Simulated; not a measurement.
## V₃Fe: do energies and stresses tell the same story?

Theory: DFT PBE, scalar-relativistic, plane waves, PAW.

Settings: cutoff 420 eV, Γ-centred mesh 12×12×12 on the computed 4-atom cell, Gaussian smearing of 0.10 eV; no spin polarisation.

Relaxed cell: Fm-3m, a = 5.831 Å, b = 5.831 Å, c = 5.831 Å, α = 90.00°, β = 90.00°, γ = 90.00°, 4 atoms in the primitive cell. Whether it is the stable form of this composition wasn't checked.

Energies at zero smearing and pressures from the stress tensor, at volumes with shape and atoms relaxed:
```csv
V (Å³/atom),E − E(first) (meV/atom),P (GPa)
10.904,0.00,34.94
11.276,-68.04,24.11
11.648,-112.81,14.83
12.019,-137.67,6.86
12.391,-145.38,0.01
12.763,-138.36,-5.87
13.135,-118.69,-10.92
13.630,-75.85,-16.55
```

Problem. Check P = −dE/dV between neighbouring volumes, and get the bulk modulus from the pressures alone.

Solution. With 1 eV/Å³ = 160.2 GPa:
```
middle V (Å³/atom)  −ΔE/ΔV (GPa) mean P (GPa)
            11.090        29.323        29.528
            11.462        19.300        19.472
            11.833        10.711        10.847
            12.205         3.323         3.438
            12.577        -3.024        -2.927
            12.949        -8.478        -8.392
            13.382       -13.849       -13.732
```

The two differ by 0.20 GPa at most. The mean of two end pressures misses the average over a step by about ΔV² P″/12, up to 0.14 GPa here; with that taken off 0.07 GPa remains. The stress is the derivative of the free energy, not of the energy at zero smearing, and with free energies 0.01 GPa remains. Around V = 12.391 Å³/atom, the two neighbours give B = −V ΔP/ΔV = 12.391 × 12.73 / 0.743 = 212.2 GPa, against B0 = 210.9 GPa from the Birch–Murnaghan fit of the energies.

Spin polarisation was left out, and a magnetic state may lie lower.

A ferromagnetic start lost its moments in a first run, so spin was left out; other magnetic orders weren't tried.

Wall-clock times with 4 atoms in the input, where recorded: PBE single point (8 runs), 5.2 to 43 s each; PBE cell relaxation, 22 s. They ran on one thread (processor not recorded). Each time covers all that its run computed. The program was a development build.
